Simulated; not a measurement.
## YHg: changes ranked by their effect on the pressure

```
CELL_PARAMETERS angstrom
3.68200 0.00000 0.00000
0.00000 3.68200 0.00000
0.00000 0.00000 3.68200
ATOMIC_POSITIONS crystal
Y 0.50000 0.50000 0.50000
Hg 0.00000 0.00000 0.00000
```

Atoms are numbered in the order listed.

The cell is COD entry 1523310, as deposited and not checked against the literature; nothing was relaxed.

Spin polarisation is left out, and whether a magnetic state lies lower isn't shown here.

Computed with DFT, PBE, all-electron LAPW, scalar-relativistic.

Settings: a Γ-centred 11×11×11 k mesh, Fermi–Dirac smearing of 0.08 eV, basis error target 0.25 meV/atom, no spin polarisation.

Spin–orbit coupling is off unless a change turns it on.

In this reference run the pressure is 2.6 GPa (positive in compression). Each change below is made alone, on the same k mesh, with fractional coordinates held unless an atom is moved; x, y and z are the Cartesian axes.

One change shifts the pressure by +2.5 GPa. Which?
A. volume scaled by 0.97
B. xy engineering shear strain of +3 %
C. atom 1 (Y) moved by (0.1414, 0.1414, 0.0000) Å
D. volume scaled by 1.03

A. The others give: xy engineering shear strain of +3 %, +0.1 GPa; volume scaled by 1.03, -2.1 GPa; atom 1 (Y) moved by (0.1414, 0.1414, 0.0000) Å, +0.7 GPa.

Time and hardware: 5 timed runs behind this (inputs of 2 atoms) took 29 s to 2.6 min of wall time each (median 38 s), on one thread (processor not recorded). The program was a development build.
